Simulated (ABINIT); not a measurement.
# LuH2 (Fm-3m) in ABINIT: notebook

The runs below take LuH2 through band structure, with rPW86PBE, PW91, PBEsol.

Everything below comes from runs of ABINIT 10.8.3 (patched build). Logs are shortened: lines on timing, memory, paths and dates and some standing lists are left out, and cuts for length are marked. The log counts tension as positive stress, the text compression.

## 1. The crystal as given

It takes space group Fm-3m (No. 225, cubic). The conventional cell has a = 5.033 Å, b = 5.033 Å, c = 5.033 Å, α = 90.00°, β = 90.00°, γ = 90.00°. Around Lu (site symmetry m-3m) lie 8 H at 2.18 Å. H (site symmetry -43m) has 4 Lu at 2.18 Å as nearest neighbours.

## 2. Band structure, rPW86PBE

run.abi reads:

```
ndtset 2

pp_dirpath "./"
pseudos "Lu.GGA_PBE-JTH.xml, H.GGA_PBE-JTH.xml"

acell 3*1.0
rprim
     0.0000000000     4.7554957926     4.7554957926
     4.7554957926     0.0000000000     4.7554957926
     4.7554957926     4.7554957926     0.0000000000
ntypat 2
znucl 71 1
natom 3
typat 1 2 2
xred
     0.0000000000     0.0000000000     0.0000000000
     0.7500000000     0.7500000000     0.7500000000
     0.2500000000     0.2500000000     0.2500000000

ecut 25.0
pawecutdg 47.0

ixc -144130

occopt 3
tsmear 0.05 eV

nstep 100

iomode 3
prtwf 0
prteig 0
prtebands 0
enunit 1
prtden1 1

kptopt1 1
ngkpt1 9 9 9
nshiftk1 1
shiftk1 0.0 0.0 0.0
nband1 18
tolvrs1 1.0e-9

iscf2 -2
getden2 1
nband2 24
nbdbuf2 4
tolwfr2 1.0e-11
kptopt2 -9
ndivsm2 5
prteig2 1
prtvol2 -3
kptbounds2
     0.0000000000     0.0000000000     0.0000000000
     0.5000000000     0.0000000000     0.5000000000
     0.5000000000     0.2500000000     0.7500000000
     0.3750000000     0.3750000000     0.7500000000
     0.0000000000     0.0000000000     0.0000000000
     0.5000000000     0.5000000000     0.5000000000
     0.6250000000     0.2500000000     0.6250000000
     0.5000000000     0.2500000000     0.7500000000
     0.5000000000     0.5000000000     0.5000000000
     0.3750000000     0.3750000000     0.7500000000
```

Potentials or basis: JTH PAW PBE v2.0.

Run with:

```
$ abinit run.abi > log 2>&1
```

run.abo:

```text
.Version 10.8.3 of ABINIT
 DATASET    1 : space group Fm -3 m (#225); Bravais cF (face-center cubic)
================================================================================
 Values of the parameters that define the memory need for DATASET  1.
     intxc =       0    ionmov =       0      iscf =      17    lmnmax =      32
     lnmax =       8     mgfft =      32  mpssoang =       4    mqgrid =    3001
     natom =       3  nloc_mem =       2    nspden =       1   nspinor =       1
    nsppol =       1      nsym =      48    n1xccc =       1    ntypat =       2
    occopt =       3   xclevel =       2
       mpw =        1299          nfft =       32768          nkpt =          35
 PAW method is used; the additional fine FFT grid is defined by:
   mgfftf=        45    nfftf =     91125
================================================================================
================================================================================

 DATASET    2 : space group Fm -3 m (#225); Bravais cF (face-center cubic)
================================================================================
 Values of the parameters that define the memory need for DATASET  2.
     intxc =       0    ionmov =       0      iscf =      -2    lmnmax =      32
     lnmax =       8     mgfft =      32  mpssoang =       4    mqgrid =    3001
     natom =       3  nloc_mem =       2    nspden =       1   nspinor =       1
    nsppol =       1      nsym =      48    n1xccc =       1    ntypat =       2
    occopt =       3   xclevel =       2
       mpw =        1307          nfft =       32768          nkpt =          87
 PAW method is used; the additional fine FFT grid is defined by:
   mgfftf=        45    nfftf =     91125
================================================================================
================================================================================

--------------------------------------------------------------------------------
------------- Echo of variables that govern the present computation ------------
--------------------------------------------------------------------------------
 -outvars: echo values of preprocessed input variables --------
            acell      1.0000000000E+00  1.0000000000E+00  1.0000000000E+00 Bohr
              amu      1.74967000E+02  1.00794000E+00
             ecut      2.50000000E+01 Hartree
           enunit           1
           getden1          0
           getden2          1
             iscf1         17
             iscf2         -2
              ixc     -144130
           jdtset        1    2
           kptopt1          1
           kptopt2         -9
         kptrlatt        9    0    0      0    9    0      0    0    9
          kptrlen1     6.05275798E+01
          kptrlen2     3.00000000E+01
            natom           3
            nband1         18
            nband2         24
           nbdbuf1          0
           nbdbuf2          4
           ndtset           2
           ndivsm1          0
           ndivsm2          5
            ngfft          32      32      32
          ngfftdg          45      45      45
             nkpt1         35
             nkpt2         87
            nstep         100
             nsym          48
           ntypat           2
           occopt           3
        pawecutdg      4.70000000E+01 Hartree
         pawxcdev           0
        prtebands           0
           prteig1          0
           prteig2          1
[... 295 lines left out ...]
  8.96E-12  4.69E-12  6.37E-12  8.06E-12  7.71E-12  2.95E-12  2.30E-12  6.05E-12
  7.40E-12  6.56E-12  5.50E-12  5.72E-12  7.21E-12  7.60E-12  5.24E-12  5.05E-12
  7.83E-12  4.63E-12  4.02E-12  9.62E-12  8.93E-12  3.97E-12  3.28E-06  2.14E-05
 -1.8258E+00 -7.4412E-01 -7.4412E-01 -7.4412E-01 -1.0710E-01  4.4698E-02
  5.6169E-02  5.6169E-02  5.6169E-02  5.8678E-02  5.8678E-02  5.8678E-02
  2.1819E-01  2.8984E-01  2.8984E-01  2.8984E-01  3.8975E-01  3.8975E-01
  5.9149E-01  7.1702E-01  7.1702E-01  7.1702E-01  9.7564E-01  9.7566E-01
 Non-SCF case, kpt    2 (  0.03571  0.00000  0.03571), residuals and eigenvalues=
  3.27E-12  2.94E-12  3.88E-12  4.35E-12  4.70E-12  1.98E-12  8.38E-12  9.81E-12
  9.50E-12  6.01E-12  3.42E-12  3.01E-12  5.44E-12  6.21E-12  6.30E-12  9.45E-12
[... 671 lines left out ...]
  4.50E-12  6.91E-12  7.53E-12  4.49E-12  3.13E-12  9.50E-12  3.89E-12  3.27E-12
  7.36E-12  7.23E-12  6.64E-12  7.41E-12  6.56E-12  1.28E-11  5.53E-11  9.94E-08
 -1.8248E+00 -7.5652E-01 -7.5338E-01 -7.4810E-01  3.2749E-02  4.3143E-02
  5.5768E-02  5.6359E-02  5.6999E-02  5.7442E-02  5.7975E-02  6.0533E-02
  7.5642E-02  1.9518E-01  3.6269E-01  3.8945E-01  4.2402E-01  5.0059E-01
  5.5188E-01  6.1762E-01  6.2088E-01  7.2886E-01  8.5725E-01  9.3512E-01
 Non-SCF case, kpt   87 (  0.37500  0.37500  0.75000), residuals and eigenvalues=
  5.54E-12  7.54E-12  4.39E-12  4.05E-12  8.86E-12  3.98E-12  7.78E-12  3.01E-12
  5.31E-12  5.29E-12  1.73E-12  9.18E-12  2.59E-12  8.28E-12  6.97E-12  8.91E-12
  7.81E-12  8.17E-12  2.97E-12  4.45E-12  5.21E-12  9.12E-12  1.39E-11  5.47E-09
 -1.8248E+00 -7.5693E-01 -7.5307E-01 -7.4835E-01  3.4777E-02  4.3459E-02
  5.5828E-02  5.6352E-02  5.6879E-02  5.7421E-02  5.7937E-02  6.0293E-02
  7.7092E-02  1.8700E-01  3.7237E-01  3.9110E-01  4.2751E-01  4.9724E-01
  5.5035E-01  6.0182E-01  6.3051E-01  7.4049E-01  8.3579E-01  9.3801E-01

--- !ResultsGS
iteration_state: {dtset: 2, }
comment   : Summary of ground state results
lattice_vectors:
- [  0.0000000,   4.7554958,   4.7554958, ]
- [  4.7554958,   0.0000000,   4.7554958, ]
- [  4.7554958,   4.7554958,   0.0000000, ]
lattice_lengths: [   6.72529,    6.72529,    6.72529, ]
lattice_angles: [ 60.000,  60.000,  60.000, ] # degrees, (23, 13, 12)
lattice_volume:   2.1508860E+02
convergence: {deltae:  0.000E+00, res2:  0.000E+00, residm:  9.994E-12, diffor:  0.000E+00, }
etotal    :  -2.78744688E+02
entropy   :   0.00000000E+00
fermie    :   2.37983061E-01
cartesian_stress_tensor: null
pressure_GPa: null
xred      :
- [  0.0000E+00,   0.0000E+00,   0.0000E+00, Lu]
- [  7.5000E-01,   7.5000E-01,   7.5000E-01,  H]
- [  2.5000E-01,   2.5000E-01,   2.5000E-01,  H]
cartesian_forces: null
force_length_stats: {min: null, max: null, mean: null, }
...

 Integrated electronic density in atomic spheres:
 ------------------------------------------------
 Atom  Sphere_radius  Integrated_density
    1        2.50723         22.73402696
    2        0.99495          0.48165328
    3        0.99495          0.48165328

================================================================================

 ----iterations are completed or convergence reached----

 Mean square residual over all n,k,spin=   55.227E-13; max=  99.939E-13
 reduced coordinates (array xred) for    3 atoms
       0.000000000000      0.000000000000      0.000000000000
       0.750000000000      0.750000000000      0.750000000000
       0.250000000000      0.250000000000      0.250000000000

 cartesian coordinates (angstrom) at end:
    1      0.00000000000000     0.00000000000000     0.00000000000000
    2      3.77474999742269     3.77474999742269     3.77474999742269
    3      1.25824999914090     1.25824999914090     1.25824999914090
 length scales=  1.000000000000  1.000000000000  1.000000000000 bohr
              =  0.529177210544  0.529177210544  0.529177210544 angstroms
 Eigenvalues (   eV  ) for nkpt=  87  k points:
 kpt#   1, nband= 24, wtk=  1.00000, kpt=  0.0000  0.0000  0.0000 (reduced coord)
 -49.68329  -20.24843  -20.24843  -20.24843   -2.91431    1.21630    1.52842    1.52842
   1.52842    1.59670    1.59670    1.59670    5.93713    7.88684    7.88684    7.88684
  10.60570   10.60570   16.09539   19.51116   19.51116   19.51116   26.54845   26.54908
 kpt#   2, nband= 24, wtk=  1.00000, kpt=  0.0357  0.0000  0.0357 (reduced coord)
 -49.68295  -20.25429  -20.25027  -20.25027   -2.87533    1.21558    1.52838    1.52894
   1.52894    1.59577    1.59582    1.59582    5.69941    7.91161    7.91161    8.16684
  10.53267   10.62361   15.96064   19.53453   19.53453   19.75749   26.03264   26.04366
 kpt#   3, nband= 24, wtk=  1.00000, kpt=  0.0714  0.0000  0.0714 (reduced coord)
 -49.68195  -20.27147  -20.25569  -20.25569   -2.75929    1.21354    1.52835    1.53049
   1.53049    1.59311    1.59327    1.59327    5.20084    7.98594    7.98594    8.79256
  10.31163   10.67678   15.68670   19.59552   19.59552   20.32653   25.16317   25.18985
 kpt#   4, nband= 24, wtk=  1.00000, kpt=  0.1071  0.0000  0.1071 (reduced coord)
 -49.68027  -20.29889  -20.26440  -20.26440   -2.56851    1.21032    1.52856    1.53303
   1.53303    1.58888    1.58928    1.58928    4.64740    8.10996    8.10996    9.55671
   9.94523   10.76351   15.45900   19.66049   19.66049   20.84978   24.35486   24.38741
 kpt#   5, nband= 24, wtk=  1.00000, kpt=  0.1429  0.0000  0.1429 (reduced coord)
[... 317 lines left out ...]
   1.55966    1.56399    1.57910    1.63274    2.05747    5.94741    9.15870   10.91400
  11.62506   13.23342   15.52142   15.56660   17.54285   19.85165   24.54090   25.36758
 kpt#  85, nband= 24, wtk=  1.00000, kpt=  0.4028  0.4028  0.6944 (reduced coord)
 -49.65659  -20.59126  -20.48559  -20.34846    0.77071    1.16837    1.51697    1.53260
   1.55673    1.56202    1.57842    1.64620    2.03413    5.60650    9.52430   10.69291
  11.55044   13.47950   15.25801   16.30866   17.20614   19.76972   23.95792   25.38686
 kpt#  86, nband= 24, wtk=  1.00000, kpt=  0.3889  0.3889  0.7222 (reduced coord)
 -49.65586  -20.58585  -20.50041  -20.35671    0.89114    1.17399    1.51753    1.53359
   1.55102    1.56307    1.57759    1.64720    2.05834    5.31113    9.86939   10.59758
  11.53829   13.62174   15.01749   16.80633   16.89508   19.83325   23.32707   25.44581
 kpt#  87, nband= 24, wtk=  1.00000, kpt=  0.3750  0.3750  0.7500 (reduced coord)
 -49.65544  -20.59718  -20.49221  -20.36354    0.94634    1.18258    1.51917    1.53341
   1.54775    1.56251    1.57654    1.64066    2.09777    5.08866   10.13261   10.64224
  11.63327   13.53071   14.97568   16.37645   17.15702   20.14984   22.74289   25.52454

== END DATASET(S) ==============================================================
================================================================================

 -outvars: echo values of variables after computation  --------
            acell      1.0000000000E+00  1.0000000000E+00  1.0000000000E+00 Bohr
           etotal1    -2.7874468763E+02
            fcart1    -0.0000000000E+00 -0.0000000000E+00 -0.0000000000E+00
                      -0.0000000000E+00 -0.0000000000E+00 -0.0000000000E+00
                      -0.0000000000E+00 -0.0000000000E+00 -0.0000000000E+00
            rprim      0.0000000000E+00  4.7554957926E+00  4.7554957926E+00
                       4.7554957926E+00  0.0000000000E+00  4.7554957926E+00
                       4.7554957926E+00  4.7554957926E+00  0.0000000000E+00
           strten1    -8.3338470845E-05 -8.3338470845E-05 -8.3338470845E-05
                       0.0000000000E+00  0.0000000000E+00  0.0000000000E+00
           xangst      0.0000000000E+00  0.0000000000E+00  0.0000000000E+00
                       3.7747499974E+00  3.7747499974E+00  3.7747499974E+00
                       1.2582499991E+00  1.2582499991E+00  1.2582499991E+00
             xred      0.0000000000E+00  0.0000000000E+00  0.0000000000E+00
                       7.5000000000E-01  7.5000000000E-01  7.5000000000E-01
                       2.5000000000E-01  2.5000000000E-01  2.5000000000E-01
 Calculation completed.
```

Run time: 3 min. Hardware: 1 thread of Arm Neoverse V1, shared host; peak memory 0.16 GiB.

Results:

```
Free energy                                           : -7585.0294 eV
Pressure                                              : 2.5 GPa
Band gap on the k mesh                                : none (metal or under the smearing width)
Valence electrons inside the program's atomic spheres : Lu 22.73; H 0.48
```

Levels at the corners of the path, in eV from the Fermi level:
```tsv
point	band 10	band 11	band 12	band 13	band 14	band 15	band 16	band 17
Γ	-4.88	-4.88	-4.88	-0.54	1.41	1.41	1.41	4.13
X	-4.92	-4.91	-4.91	-4.17	-2.29	5.80	5.94	5.94
W	-4.92	-4.91	-4.62	-4.62	-1.08	1.82	5.95	6.48
K	-4.91	-4.90	-4.84	-4.38	-1.39	3.66	4.17	5.16
Γ	-4.88	-4.88	-4.88	-0.54	1.41	1.41	1.41	4.13
L	-4.90	-4.90	-4.88	-4.09	1.46	1.46	5.14	5.63
U	-4.91	-4.90	-4.84	-4.38	-1.39	3.66	4.17	5.16
W	-4.92	-4.91	-4.62	-4.62	-1.08	1.82	5.95	6.48
L	-4.90	-4.90	-4.88	-4.09	1.46	1.46	5.14	5.63
K	-4.91	-4.90	-4.84	-4.38	-1.39	3.66	4.17	5.16
```

Caveat: the PAW data sets were made with another functional, which shifts forces and pressure a little; spin-orbit coupling is left out, which moves the levels of the heavy elements.

## 3. Band structure, PW91

Changes to run.abi since step 2:

```diff
@@ -1,3 +1,5 @@
+# Datasets: ground state, then fixed potential
 ndtset 2
 
+# Pseudopotentials
 pp_dirpath "./"
@@ -5,2 +7,3 @@
 
+# Structure
 acell 3*1.0
@@ -19,2 +22,3 @@
 
+# Plane-wave basis
 ecut 25.0
@@ -22,4 +26,6 @@
 
-ixc -144130
+# Exchange and correlation
+ixc -109134
 
+# Bands and occupations
 occopt 3
@@ -27,4 +33,6 @@
 
+# SCF cycle
 nstep 100
 
+# Output
 iomode 3
@@ -36,2 +44,3 @@
 
+# Dataset 1
 kptopt1 1
@@ -43,2 +52,3 @@
 
+# Dataset 2: bands along G-X-W-K-G-L-U-W-L-K
 iscf2 -2
@@ -49,3 +59,3 @@
 kptopt2 -9
-ndivsm2 5
+ndivsm2 6
 prteig2 1
```

Potentials or basis: JTH PAW PBE v2.0.

Run with:

```
$ abinit run.abi > log 2>&1
```

Wall time 3.1 min (1 thread of Arm Neoverse V1, shared host); peak memory 0.17 GiB.

Results (log left out):

| Quantity | Value |
| --- | --- |
| Free energy | -7592.7520 eV |
| Pressure | -0.9 GPa |
| Band gap on the k mesh | none (metal or under the smearing width) |
| Valence electrons inside the program's atomic spheres | Lu 22.74; H 0.47 |

Levels at the corners of the path, in eV from the Fermi level:
| point | band 9 | band 10 | band 11 | band 12 | band 13 | band 14 | band 15 | band 16 | band 17 | band 18 |
| --- | --- | --- | --- | --- | --- | --- | --- | --- | --- | --- |
| Γ | -4.95 | -4.88 | -4.88 | -4.88 | -0.33 | 1.39 | 1.39 | 1.39 | 4.18 | 4.18 |
| X | -4.94 | -4.92 | -4.91 | -4.91 | -4.12 | -2.30 | 5.89 | 5.98 | 5.98 | 6.60 |
| W | -4.94 | -4.92 | -4.91 | -4.58 | -4.58 | -1.09 | 1.80 | 6.00 | 6.46 | 6.46 |
| K | -4.93 | -4.91 | -4.90 | -4.82 | -4.33 | -1.40 | 3.67 | 4.12 | 5.18 | 7.10 |
| Γ | -4.95 | -4.88 | -4.88 | -4.88 | -0.33 | 1.39 | 1.39 | 1.39 | 4.18 | 4.18 |
| L | -4.93 | -4.90 | -4.90 | -4.88 | -4.05 | 1.46 | 1.46 | 5.22 | 5.69 | 5.69 |
| U | -4.93 | -4.91 | -4.90 | -4.82 | -4.33 | -1.40 | 3.67 | 4.12 | 5.18 | 7.10 |
| W | -4.94 | -4.92 | -4.91 | -4.58 | -4.58 | -1.09 | 1.80 | 6.00 | 6.46 | 6.46 |
| L | -4.93 | -4.90 | -4.90 | -4.88 | -4.05 | 1.46 | 1.46 | 5.22 | 5.69 | 5.69 |
| K | -4.93 | -4.91 | -4.90 | -4.82 | -4.33 | -1.40 | 3.67 | 4.12 | 5.18 | 7.10 |

Caveat: the PAW data sets were made with another functional, which shifts forces and pressure a little; spin-orbit coupling is left out, which moves the levels of the heavy elements.

## 4. Band structure, PBEsol

run.abi reads:

```
ndtset 2

pp_dirpath "./"
pseudos "Lu.upf, H.upf"

acell 3*1.0 Angstrom
rprim
     0.0000000000     2.5165000000     2.5165000000
     2.5165000000     0.0000000000     2.5165000000
     2.5165000000     2.5165000000     0.0000000000
ntypat 2
znucl 71 1
natom 3
typat 1 2 2
xcart
     0.0000000000     0.0000000000     0.0000000000
     7.1332436889     7.1332436889     7.1332436889
     2.3777478963     2.3777478963     2.3777478963

ecut 1360.569312 eV

ixc -116133

occopt 3
tsmear 0.00183747

nstep 100

iomode 3
prtwf 0
prteig 0
prtebands 0
enunit 1
prtden1 1

kptopt1 1
ngkpt1 9 9 9
nshiftk1 1
shiftk1 0.0 0.0 0.0
nband1 18
tolvrs1 1.0e-10

iscf2 -2
getden2 1
nband2 24
nbdbuf2 4
tolwfr2 1.0e-11
kptopt2 -9
ndivsm2 5
prteig2 1
kptbounds2
     0.0000000000     0.0000000000     0.0000000000
     0.5000000000     0.0000000000     0.5000000000
     0.5000000000     0.2500000000     0.7500000000
     0.3750000000     0.3750000000     0.7500000000
     0.0000000000     0.0000000000     0.0000000000
     0.5000000000     0.5000000000     0.5000000000
     0.6250000000     0.2500000000     0.6250000000
     0.5000000000     0.2500000000     0.7500000000
     0.5000000000     0.5000000000     0.5000000000
     0.3750000000     0.3750000000     0.7500000000
```

Potentials or basis: PseudoDojo NC SR PBEsol v0.4 stringent.

Run with:

```
$ abinit run.abi > log 2>&1
```

It took 5.1 min on 1 thread of Arm Neoverse V1, shared host; peak memory 0.19 GiB.

Results (log left out):

```yaml
Free_energy: -6739.9376 eV
Pressure: -4.2 GPa
Band_gap_on_the_k_mesh: none (metal or under the smearing width)
Valence_electrons_inside_the_program's_atomic_spheres: Lu 21.52; H 1.49
```

Levels at the corners of the path, in eV from the Fermi level:
```csv
point,band 10,band 11,band 12,band 13,band 14,band 15,band 16,band 17
Γ,-4.70,-4.70,-4.70,-0.39,1.40,1.40,1.40,4.22
X,-4.73,-4.73,-4.72,-3.88,-2.31,5.96,6.04,6.04
W,-4.73,-4.73,-4.39,-4.39,-1.06,1.70,6.05,6.48
K,-4.72,-4.72,-4.64,-4.11,-1.39,3.67,4.00,5.19
Γ,-4.70,-4.70,-4.70,-0.39,1.40,1.40,1.40,4.22
L,-4.72,-4.72,-4.69,-3.83,1.47,1.47,4.95,5.75
U,-4.72,-4.72,-4.64,-4.11,-1.39,3.67,4.00,5.19
W,-4.73,-4.73,-4.39,-4.39,-1.06,1.70,6.05,6.48
L,-4.72,-4.72,-4.69,-3.83,1.47,1.47,4.95,5.75
K,-4.72,-4.72,-4.64,-4.11,-1.39,3.67,4.00,5.19
```

Caveat: spin-orbit coupling is left out, which moves the levels of the heavy elements.

## 5. The runs side by side

```csv
level,potentials or basis,cutoff (eV),fine-grid cutoff,gap on the mesh (eV),pressure (GPa)
rPW86PBE,JTH PAW PBE v2.0,680,1278.94 eV,none,2.5
PW91,JTH PAW PBE v2.0,680,1278.94 eV,none,-0.9
PBEsol,PseudoDojo NC SR PBEsol v0.4 stringent,1361,-,none,-4.2
```

Alike in all rows: task band structure; no spin polarisation; cell as given; k mesh 9 × 9 × 9; smearing fermi-dirac 0.05 eV.

Caveats: spin-orbit coupling is left out, which moves the levels of the heavy elements; the PAW data sets were made with another functional, which shifts forces and pressure a little (some runs).

Absolute energies hang on the potentials; compare differences alone.
